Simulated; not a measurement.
**Structures of RbBH₄: which is lowest?**

Plane-wave DFT with scalar-relativistic PAW potentials, cutoff 420 eV, Γ-centred meshes chosen by cell and gap, Gaussian smearing with energies taken to zero width. Every cell was relaxed (cell and atoms) in a run of its own, within the symmetry of its start. Functional: PBE.

Relaxed structures (starts from databases or built by putting these elements on another compound's sites):
A. I4_1/amd, 12 atoms in the computed cell, a = 7.621 Å, c = 6.562 Å; sites (symmetry × multiplicity) Rb -4m2 × 4, B -4m2 × 4, H .m. × 16; start: built
B. C222, 6 atoms in the computed cell, a = 6.226 Å, b = 6.256 Å, c = 4.287 Å; sites (symmetry × multiplicity) Rb 222 × 2, B 222 × 2, H 1 × 8; start: database
C. F-43m, 6 atoms in the computed cell, a = 7.034 Å; sites (symmetry × multiplicity) Rb -43m × 4, B -43m × 4, H .3m × 16; start: database

**Question.** Rank them by energy. Could pressure change the order?

**Answer.**
```csv
structure,group,E − E(lowest) (meV/atom),V (Å³/atom),gap on mesh (eV)
C,F-43m,0.0,14.50,6.11
B,C222,49,13.92,5.46
A,I4_1/amd,81,15.88,4.91
```

C is lowest, 49 meV/atom under B. B is denser by 0.59 Å³/atom, so pressure favours it: ΔE/ΔV, with ΔE in eV and 1 eV/Å³ = 160.2 GPa, gives about 13 GPa for equal enthalpy if both cells were rigid, a rough figure since the two compress differently. Other structures may lie lower than all of these, and vibrations aren't counted.

Timing: 3 timed runs behind this (PBE cell relaxation; inputs of 6 to 12 atoms) needed 6.3 to 33 s of wall time each, on 1 to 2 threads of Arm Neoverse V2 or Intel Xeon Platinum 8375C (Ice Lake). Launch command of the longest: `dft run input.yaml --threads 1 --pin off --max-ram 2560MiB --backend cpu --events-out ev --progress --plain --runs-dir out`. The hosts were shared, so the times are rough. The program was a development build.
